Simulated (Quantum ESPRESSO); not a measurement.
# ZnSe (Stilleite) (F-43m) in Quantum ESPRESSO: settings compared

Aim: see how the results for ZnSe (Stilleite) move with the level of theory and the settings. Levels: WC, BLYP, AM05, PBEsol. Tasks: dielectric tensor, Berry-phase polarisation.

Program: Quantum ESPRESSO 7.5. These are calculated values, not measurements. Logs are shortened: lines on timing, memory, paths and dates and some standing lists are left out, and cuts for length are marked.

**What was measured.**

From a printed reference work, textbook, for a bulk crystal of ZnSe: high-frequency dielectric constant 5.9.

From “Alloy Disordering Effects on the Thermal Conductivity and Energy Gap Temperature Dependence of Cd1−xZnxSe Ternary Crystals Grown by the Bridgman Method”, 2023, pmc:10253836, for a bulk crystal of ZnSe at 300 K: band gap 2.695 ± 0.003 eV (an exciton energy, a little under the gap).

How close the calculation comes is told below.

## 1. The structure

It takes space group F-43m (No. 216, cubic). The conventional cell has a = 5.668 Å, b = 5.668 Å, c = 5.668 Å, α = 90.00°, β = 90.00°, γ = 90.00°. Around Se (site symmetry -43m) lie 4 Zn at 2.45 Å. Zn (site symmetry -43m) is surrounded by 4 Se at 2.45 Å.

## 2. Dielectric tensor, WC

Input file pw.in:

```
&CONTROL
  calculation = 'scf'
  prefix = 'pwscf'
  outdir = './tmp'
  pseudo_dir = './pseudo'
  tprnfor = .true.
  tstress = .true.
  disk_io = 'low'
/
&SYSTEM
  ibrav = 0
  nat = 2
  ntyp = 2
  ecutwfc = 86
  nbnd = 26
  input_dft = 'wc'
  occupations = 'smearing'
  smearing = 'fd'
  degauss = 0.00367493
/
&ELECTRONS
  conv_thr = 4d-10
  electron_maxstep = 120
  mixing_beta = 0.5
/
ATOMIC_SPECIES
Se    78.9710 Se.upf
Zn    65.3800 Zn.upf
CELL_PARAMETERS angstrom
   0.0000000000    2.8338000000    2.8338000000
   2.8338000000    0.0000000000    2.8338000000
   2.8338000000    2.8338000000    0.0000000000
ATOMIC_POSITIONS crystal
Se     0.7500000000    0.7500000000    0.7500000000
Zn     0.0000000000    0.0000000000    0.0000000000
K_POINTS automatic
4 4 4 1 1 1
```

Input file gamma.in:

```
&CONTROL
  calculation = 'bands'
  prefix = 'pwscf'
  outdir = './tmp'
  pseudo_dir = './pseudo'
  disk_io = 'low'
  verbosity = 'high'
/
&SYSTEM
  ibrav = 0
  nat = 2
  ntyp = 2
  ecutwfc = 86
  nbnd = 26
  input_dft = 'wc'
  occupations = 'smearing'
  smearing = 'fd'
  degauss = 0.00367493
/
&ELECTRONS
  conv_thr = 1d-08
  electron_maxstep = 120
  mixing_beta = 0.5
  diago_full_acc = .true.
  startingwfc = 'random'
/
ATOMIC_SPECIES
Se    78.9710 Se.upf
Zn    65.3800 Zn.upf
CELL_PARAMETERS angstrom
   0.0000000000    2.8338000000    2.8338000000
   2.8338000000    0.0000000000    2.8338000000
   2.8338000000    2.8338000000    0.0000000000
ATOMIC_POSITIONS crystal
Se     0.7500000000    0.7500000000    0.7500000000
Zn     0.0000000000    0.0000000000    0.0000000000
K_POINTS crystal
1
0.0 0.0 0.0 1
```

Input file scf2.in:

```
&CONTROL
  calculation = 'scf'
  prefix = 'pwscf'
  outdir = './tmp'
  pseudo_dir = './pseudo'
  tprnfor = .true.
  tstress = .true.
  disk_io = 'low'
/
&SYSTEM
  ibrav = 0
  nat = 2
  ntyp = 2
  ecutwfc = 86
  nbnd = 26
  input_dft = 'wc'
  occupations = 'fixed'
/
&ELECTRONS
  conv_thr = 1d-13
  electron_maxstep = 120
  mixing_beta = 0.5
  startingpot = 'file'
/
ATOMIC_SPECIES
Se    78.9710 Se.upf
Zn    65.3800 Zn.upf
CELL_PARAMETERS angstrom
   0.0000000000    2.8338000000    2.8338000000
   2.8338000000    0.0000000000    2.8338000000
   2.8338000000    2.8338000000    0.0000000000
ATOMIC_POSITIONS crystal
Se     0.7500000000    0.7500000000    0.7500000000
Zn     0.0000000000    0.0000000000    0.0000000000
K_POINTS automatic
4 4 4 1 1 1
```

Input file ph.in:

```
dielectric of ZnSe
&INPUTPH
  prefix = 'pwscf'
  outdir = './tmp'
  tr2_ph = 1d-18
  fildyn = 'dyn'
  niter_ph = 90
  alpha_mix(1) = 0.7
  epsil = .true.
  trans = .false.
  zeu = .true.
/
0.0000000000 0.0000000000 0.0000000000
```

Potentials or basis: unnamed-code NC SR PBE.

Launch:

```console
OMP_NUM_THREADS=1 pw.x -in pw.in > pw.out
OMP_NUM_THREADS=1 pw.x -in gamma.in > gamma.out
OMP_NUM_THREADS=1 pw.x -in scf2.in > scf2.out
OMP_NUM_THREADS=1 ph.x -in ph.in > ph.out
```

pw.out:

```text
[... set-up lines left out ...]
     Self-consistent Calculation

     iteration #  1     ecut=    86.00 Ry     beta= 0.50
     Davidson diagonalization with overlap
     ethr =  1.00E-02,  avg # of iterations =  5.8

     Threshold (ethr) on eigenvalues was too large:
     Diagonalizing with lowered threshold

     Davidson diagonalization with overlap
     ethr =  2.09E-04,  avg # of iterations =  2.8

     total energy              =    -660.13836220 Ry
     estimated scf accuracy    <       0.07648609 Ry

     iteration #  2     ecut=    86.00 Ry     beta= 0.50
     Davidson diagonalization with overlap
     ethr =  2.12E-04,  avg # of iterations =  2.1

     total energy              =    -660.15800997 Ry
     estimated scf accuracy    <       0.00904633 Ry

     iteration #  3     ecut=    86.00 Ry     beta= 0.50
     Davidson diagonalization with overlap
     ethr =  2.51E-05,  avg # of iterations =  2.9

     total energy              =    -660.15919872 Ry
     estimated scf accuracy    <       0.00089295 Ry

     iteration #  4     ecut=    86.00 Ry     beta= 0.50
     Davidson diagonalization with overlap
     ethr =  2.48E-06,  avg # of iterations =  3.9

     total energy              =    -660.15925408 Ry
     estimated scf accuracy    <       0.00003644 Ry

     iteration #  5     ecut=    86.00 Ry     beta= 0.50
     Davidson diagonalization with overlap
     ethr =  1.01E-07,  avg # of iterations =  2.1

     total energy              =    -660.15926179 Ry
     estimated scf accuracy    <       0.00000275 Ry

     iteration #  6     ecut=    86.00 Ry     beta= 0.50
     Davidson diagonalization with overlap
     ethr =  7.63E-09,  avg # of iterations =  2.0

     total energy              =    -660.15926234 Ry
     estimated scf accuracy    <       0.00000023 Ry

     iteration #  7     ecut=    86.00 Ry     beta= 0.50
     Davidson diagonalization with overlap
     ethr =  6.40E-10,  avg # of iterations =  2.0

     total energy              =    -660.15926241 Ry
     estimated scf accuracy    <       0.00000005 Ry

     iteration #  8     ecut=    86.00 Ry     beta= 0.50
     Davidson diagonalization with overlap
     ethr =  1.25E-10,  avg # of iterations =  2.0

     End of self-consistent calculation

          k = 0.0884 0.0884 0.0884 (  4147 PWs)   bands (ev):

  -117.0082 -71.1155 -71.1155 -71.1155 -38.5232 -38.5231 -38.5231 -38.5182
   -38.5182  -4.9969   1.7210   1.7323   1.7323   2.0921   2.0921   6.8610
     8.0618   8.0618  10.3626  13.8861  14.2302  14.2302  18.8170  18.8746
    18.8746  20.4865

          k = 0.2652 0.2652-0.0884 (  4133 PWs)   bands (ev):

  -117.0082 -71.1155 -71.1155 -71.1155 -38.5231 -38.5231 -38.5230 -38.5181
   -38.5181  -4.5643   1.7897   1.7914   1.8296   2.0813   2.1134   4.6010
     6.7276   7.6843  11.5822  14.3160  14.7740  14.9722  17.9184  19.4168
    20.5568  22.6647

          k =-0.2652-0.2652 0.4419 (  4138 PWs)   bands (ev):

  -117.0082 -71.1155 -71.1155 -71.1155 -38.5231 -38.5230 -38.5230 -38.5181
   -38.5181  -4.2709   1.8053   1.8289   2.0650   2.1140   2.2285   3.1684
     6.6456   7.1088  11.4450  14.0120  15.0942  16.4926  19.0436  20.5158
    21.3194  22.1731

          k =-0.0884-0.0884 0.2652 (  4125 PWs)   bands (ev):

  -117.0082 -71.1155 -71.1155 -71.1155 -38.5232 -38.5231 -38.5231 -38.5182
   -38.5181  -4.7539   1.7196   1.7840   1.7867   2.0761   2.1071   5.5715
     7.4045   7.4478  11.5330  13.1268  15.0473  15.2192  17.2512  19.7560
    20.1582  21.7549

          k = 0.4419 0.0884 0.0884 (  4116 PWs)   bands (ev):

  -117.0082 -71.1155 -71.1155 -71.1155 -38.5233 -38.5229 -38.5229 -38.5182
   -38.5180  -4.3771   1.7357   1.8719   1.8861   2.0961   2.1255   4.4181
     6.4052   6.6485  11.8871  12.5753  15.6778  16.7064  18.2004  21.2082
    22.1398  23.6892

          k =-0.0884-0.4419 0.6187 (  4141 PWs)   bands (ev):

  -117.0082 -71.1155 -71.1155 -71.1155 -38.5232 -38.5230 -38.5229 -38.5182
   -38.5180  -4.0760   1.8168   1.9097   2.0236   2.1022   2.3348   3.5054
     5.3058   6.1356  12.4877  13.7260  15.3908  17.1943  18.5679  21.3433
    22.3329  23.7427

          k = 0.0884-0.2652 0.4419 (  4138 PWs)   bands (ev):

  -117.0082 -71.1155 -71.1155 -71.1155 -38.5232 -38.5230 -38.5229 -38.5182
   -38.5181  -4.2835   1.8100   1.8437   1.9714   2.1052   2.1540   3.8364
     5.9176   6.9201  12.3897  13.6684  14.8165  16.3909  18.5146  20.7188
    21.7769  22.4738

          k =-0.6187 0.0884 0.0884 (  4135 PWs)   bands (ev):

  -117.0082 -71.1155 -71.1155 -71.1155 -38.5233 -38.5229 -38.5228 -38.5182
   -38.5180  -4.0814   1.7576   1.9495   1.9661   2.1338   2.2505   3.5937
     5.7204   6.1809  11.4178  12.2428  17.4041  18.2783  19.1985  21.8618
    22.4725  23.2791

          k = 0.2652 0.2652 0.2652 (  4158 PWs)   bands (ev):

  -117.0082 -71.1155 -71.1155 -71.1155 -38.5231 -38.5230 -38.5230 -38.5181
   -38.5181  -4.4400   1.7960   1.7960   1.9625   2.1042   2.1042   3.6942
     7.4507   7.4507  10.7276  14.6194  14.6194  16.0707  18.4638  19.7379
    19.7379  23.5145

          k =-0.2652-0.2652 0.7955 (  4137 PWs)   bands (ev):

  -117.0082 -71.1155 -71.1155 -71.1155 -38.5231 -38.5230 -38.5229 -38.5181
   -38.5181  -4.1583   1.8138   1.8746   2.0579   2.0994   2.2793   3.4296
     5.3837   6.8660  12.0663  14.2733  16.0707  16.2366  18.2597  19.3680
    22.1754  23.8343

     the Fermi energy is     9.2358 ev

!    total energy              =    -660.15926242 Ry
     estimated scf accuracy    <          1.8E-10 Ry
     smearing contrib. (-TS)   =      -0.00000000 Ry
     internal energy E=F+TS    =    -660.15926242 Ry

     The total energy is F=E-TS. E is the sum of the following terms:
     one-electron contribution =    -488.00285491 Ry
     hartree contribution      =     249.47023396 Ry
     xc contribution           =     -92.88351178 Ry
     ewald contribution        =    -328.74312968 Ry

     convergence has been achieved in   8 iterations

     Forces acting on atoms (cartesian axes, Ry/au):

     atom    1 type  1   force =     0.00000000    0.00000000    0.00000000
     atom    2 type  2   force =    -0.00000000    0.00000000   -0.00000000

     Total force =     0.000000     Total SCF correction =     0.000000

     Computing stress (Cartesian axis) and pressure

          total   stress  (Ry/bohr**3)                   (kbar)     P=      -13.76
  -0.00009357  -0.00000000  -0.00000000          -13.76       -0.00       -0.00
  -0.00000000  -0.00009357  -0.00000000           -0.00      -13.76       -0.00
  -0.00000000  -0.00000000  -0.00009357           -0.00       -0.00      -13.76

=------------------------------------------------------------------------------=
   JOB DONE.
=------------------------------------------------------------------------------=
```

Run time: 12 min. Hardware: 1 thread of Intel Xeon at 2.50GHz (Skylake/Cascade Lake), shared host; peak memory 0.1 GiB.

What came out:

```
Free energy                             : -8981.9243 eV
Pressure                                : -1.4 GPa
Electronic dielectric tensor (diagonal) : 7.65
Born charges (mean of the diagonal)     : Se -2.09; Zn +2.06 e
```

Electronic dielectric tensor:
```
7.65 0.00 0.00
0.00 7.65 0.00
0.00 0.00 7.65
```

Born effective charge tensors (e):
atom 1, Se
```
-2.09  0.00  0.00
 0.00 -2.09  0.00
 0.00  0.00 -2.09
```
atom 2, Zn
```
2.06 0.00 0.00
0.00 2.06 0.00
0.00 0.00 2.06
```

Caveat: the mesh is thin for the dielectric tensor, Born charges and intensities, which usually come out too large; the potentials were made for another functional, which shifts forces and pressure.

## 3. Dielectric tensor, BLYP

pw.in: that of step 2 with these lines changed.

```diff
@@ -15,3 +15,3 @@
   nbnd = 26
-  input_dft = 'wc'
+  input_dft = 'blyp'
   occupations = 'smearing'
```

gamma.in: that of step 2 with these lines changed.

```diff
@@ -14,3 +14,3 @@
   nbnd = 26
-  input_dft = 'wc'
+  input_dft = 'blyp'
   occupations = 'smearing'
```

scf2.in: that of step 2 with these lines changed.

```diff
@@ -15,3 +15,3 @@
   nbnd = 26
-  input_dft = 'wc'
+  input_dft = 'blyp'
   occupations = 'fixed'
```

ph.in is that of step 2.

Potentials or basis: unnamed-code NC SR PBE.

Launch:

```console
OMP_NUM_THREADS=1 pw.x -in pw.in > pw.out
OMP_NUM_THREADS=1 pw.x -in gamma.in > gamma.out
OMP_NUM_THREADS=1 pw.x -in scf2.in > scf2.out
OMP_NUM_THREADS=1 ph.x -in ph.in > ph.out
```

pw.out:

```text
[... set-up lines left out ...]
     Self-consistent Calculation

     iteration #  1     ecut=    86.00 Ry     beta= 0.50
     Davidson diagonalization with overlap
     ethr =  1.00E-02,  avg # of iterations =  5.7

     Threshold (ethr) on eigenvalues was too large:
     Diagonalizing with lowered threshold

     Davidson diagonalization with overlap
     ethr =  2.42E-04,  avg # of iterations =  4.1

     total energy              =    -660.01054203 Ry
     estimated scf accuracy    <       0.08791984 Ry
[... 57 lines left out ...]
     iteration # 10     ecut=    86.00 Ry     beta= 0.50
     Davidson diagonalization with overlap
     ethr =  2.63E-12,  avg # of iterations =  2.0

     End of self-consistent calculation

          k = 0.0884 0.0884 0.0884 (  4147 PWs)   bands (ev):

[... 48 lines left out ...]

  -116.7270 -70.7222 -70.7221 -70.7221 -37.8873 -37.8869 -37.8869 -37.8817
   -37.8815  -3.5913   2.2153   2.3807   2.3977   2.5577   2.6814   4.1125
     6.2970   6.7321  12.1787  12.8835  18.0875  18.8633  19.8564  22.4951
    23.1328  23.9532
[... 10 lines left out ...]
  -116.7270 -70.7222 -70.7221 -70.7221 -37.8871 -37.8870 -37.8870 -37.8817
   -37.8816  -3.6665   2.2547   2.3080   2.4876   2.5250   2.7092   3.9840
     5.9709   7.3990  12.6860  14.9418  16.6844  16.9712  18.9699  20.0890
    23.0564  24.4659

     the Fermi energy is     9.7612 ev

!    total energy              =    -660.03416260 Ry
     estimated scf accuracy    <          3.2E-12 Ry
     smearing contrib. (-TS)   =      -0.00000000 Ry
     internal energy E=F+TS    =    -660.03416260 Ry

     The total energy is F=E-TS. E is the sum of the following terms:
     one-electron contribution =    -488.44254867 Ry
     hartree contribution      =     249.94933986 Ry
     xc contribution           =     -92.79782410 Ry
     ewald contribution        =    -328.74312968 Ry

     convergence has been achieved in  10 iterations

     Forces acting on atoms (cartesian axes, Ry/au):

     atom    1 type  1   force =     0.00000000    0.00000000    0.00000000
     atom    2 type  2   force =     0.00000000    0.00000000    0.00000000

     Total force =     0.000000     Total SCF correction =     0.000000

     Computing stress (Cartesian axis) and pressure

          total   stress  (Ry/bohr**3)                   (kbar)     P=       48.33
   0.00032852  -0.00000000   0.00000000           48.33       -0.00        0.00
  -0.00000000   0.00032852   0.00000000           -0.00       48.33        0.00
   0.00000000   0.00000000   0.00032852            0.00        0.00       48.33

=------------------------------------------------------------------------------=
   JOB DONE.
=------------------------------------------------------------------------------=
```

gamma.out:

```text
[... set-up lines left out ...]
     The potential is recalculated from file :

     Starting wfcs are random

     Band Structure Calculation
     Davidson diagonalization with overlap

     Computing kpt #:     1  of     1

     ethr =  2.78E-11,  avg # of iterations = 38.0

     End of band structure calculation

          k = 0.0000 0.0000 0.0000 (  4111 PWs)   bands (ev):

  -116.7270 -70.7221 -70.7221 -70.7221 -37.8872 -37.8872 -37.8872 -37.8817
   -37.8817  -4.5776   2.1533   2.1533   2.1533   2.5187   2.5187   8.7171
     8.7171   8.7171   9.9320  14.5867  14.5867  14.5867  18.7695  20.3842
    20.3842  21.9824

=------------------------------------------------------------------------------=
   JOB DONE.
=------------------------------------------------------------------------------=
```

scf2.out:

```text
[... set-up lines left out ...]
     Self-consistent Calculation

     iteration #  1     ecut=    86.00 Ry     beta= 0.50
     Davidson diagonalization with overlap
     ethr =  1.00E-05,  avg # of iterations = 13.8

[... 112 lines left out ...]
     Computing stress (Cartesian axis) and pressure

          total   stress  (Ry/bohr**3)                   (kbar)     P=       48.32
   0.00032848  -0.00000000  -0.00000000           48.32       -0.00       -0.00
  -0.00000000   0.00032848  -0.00000000           -0.00       48.32       -0.00
   0.00000000  -0.00000000   0.00032848            0.00       -0.00       48.32

=------------------------------------------------------------------------------=
   JOB DONE.
=------------------------------------------------------------------------------=
```

Wall time 11 min (1 thread of Intel Xeon at 2.50GHz (Skylake/Cascade Lake), shared host); peak memory 0.1 GiB.

What came out:

* Free energy: -8980.2223 eV
* Pressure: 4.8 GPa
* Electronic dielectric tensor (diagonal): 7.37
* Born charges (mean of the diagonal): Se -2.12; Zn +2.09 e

Electronic dielectric tensor:
```
7.37 0.00 0.00
0.00 7.37 0.00
0.00 0.00 7.37
```

Born effective charge tensors (e):
atom 1, Se
```
-2.12  0.00  0.00
 0.00 -2.12  0.00
 0.00  0.00 -2.12
```
atom 2, Zn
```
2.09 0.00 0.00
0.00 2.09 0.00
0.00 0.00 2.09
```

Caveat: the mesh is thin for the dielectric tensor, Born charges and intensities, which usually come out too large; the potentials were made for another functional, which shifts forces and pressure; the cell is more than 3 GPa from zero pressure, which shifts response properties.

(Part 1 of 3 ends here.)
